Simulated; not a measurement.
The cell is ZnCdSeS (P3m1) from a database of computed structures; cell and atoms were relaxed with r2SCAN. Around Zn lie 3 S at 2.43 Å and 1 Se at 2.45 Å; around Cd lie 1 S at 2.53 Å and 3 Se at 2.59 Å; around Se lie 1 Zn at 2.45 Å and 3 Cd at 2.59 Å; around S lie 3 Zn at 2.43 Å and 1 Cd at 2.53 Å.

Space group P3m1 (No. 156). a = 4.043 Å, b = 4.043 Å, c = 6.773 Å, α = 90.00°, β = 90.00°, γ = 120.00°

| atom | site | symmetry | x | y | z |
| --- | --- | --- | --- | --- | --- |
| Zn | 1b | 3m. | 0.3333 | 0.6667 | 0.9905 |
| Cd | 1a | 3m. | 0.0000 | 0.0000 | 0.5183 |
| Se | 1b | 3m. | 0.3333 | 0.6667 | 0.3515 |
| S | 1a | 3m. | 0.0000 | 0.0000 | 0.8918 |

5 runs of a PAW code on this cell differ in the functional (and in the settings that go with it). Levels are in eV from each run's valence top; v1 is the last filled band, c1 the first empty one.

Run A, mean stress +0.7 GPa (compression positive):

| point | v2 | v1 | c1 | c2 |
| --- | --- | --- | --- | --- |
| Γ | 0.00 | 0.00 | 1.66 | 3.57 |
| M | -2.05 | -0.91 | 3.84 | 4.49 |
| K | -2.45 | -2.19 | 4.54 | 5.81 |
| A | -0.15 | -0.15 | 3.03 | 4.08 |

Run B, mean stress -3.5 GPa (compression positive):

| point | v2 | v1 | c1 | c2 |
| --- | --- | --- | --- | --- |
| Γ | 0.00 | 0.00 | 0.42 | 2.32 |
| M | -1.95 | -0.84 | 2.65 | 3.28 |
| K | -2.34 | -2.04 | 3.53 | 4.43 |
| A | -0.16 | -0.16 | 1.76 | 2.84 |

Run C, mean stress +1.8 GPa (compression positive):

| point | v2 | v1 | c1 | c2 |
| --- | --- | --- | --- | --- |
| Γ | 0.00 | 0.00 | 0.66 | 2.54 |
| M | -1.91 | -0.83 | 2.83 | 3.46 |
| K | -2.30 | -2.01 | 3.72 | 4.55 |
| A | -0.15 | -0.15 | 1.96 | 3.05 |

Run D, mean stress +0.5 GPa (compression positive):

| point | v2 | v1 | c1 | c2 |
| --- | --- | --- | --- | --- |
| Γ | 0.00 | 0.00 | 2.29 | 4.25 |
| M | -2.09 | -0.93 | 4.53 | 5.18 |
| K | -2.50 | -2.24 | 5.22 | 6.53 |
| A | -0.16 | -0.16 | 3.71 | 4.76 |

Run E, mean stress 0.0 GPa (compression positive):

| point | v2 | v1 | c1 | c2 |
| --- | --- | --- | --- | --- |
| Γ | 0.00 | 0.00 | 1.15 | 3.01 |
| M | -1.94 | -0.85 | 3.23 | 3.90 |
| K | -2.34 | -2.05 | 3.99 | 5.06 |
| A | -0.15 | -0.15 | 2.43 | 3.54 |

Q: Match the runs to LDA, PBE, r2SCAN, HSE06, PBE0.

A: A is HSE06, B is LDA, C is PBE, D is PBE0, E is r2SCAN. In order of the gap: LDA 0.42, PBE 0.66, r2SCAN 1.15, HSE06 1.66, PBE0 2.29 eV. The stress vanishes for r2SCAN, which relaxed the cell.

Spin-unpolarised throughout; all numbers are computed.

Spin-orbit coupling is left out.

The program warns that its thresholds are loose for a hybrid's stress.

The meshes of the hybrids are coarse, so their gaps aren't converged to the digits shown.

Wall times with 4 atoms in the input: LDA single point, 14 s; PBE band structure, 18 s; PBE relaxation, 19 s; r2SCAN single point, 32 s; r2SCAN relaxation, 60 s; PBE0 single point, 3.8 min; HSE06 single point, 3.8 min. They ran on 2 threads of Arm Neoverse V1. Launch command: `dft run input.yaml --threads 2 --pin off --max-ram 2211MiB --backend cpu --events-out ev --progress --plain --runs-dir out`. Each time covers all that its run computed. The hosts were shared with other jobs. The program was a development build.
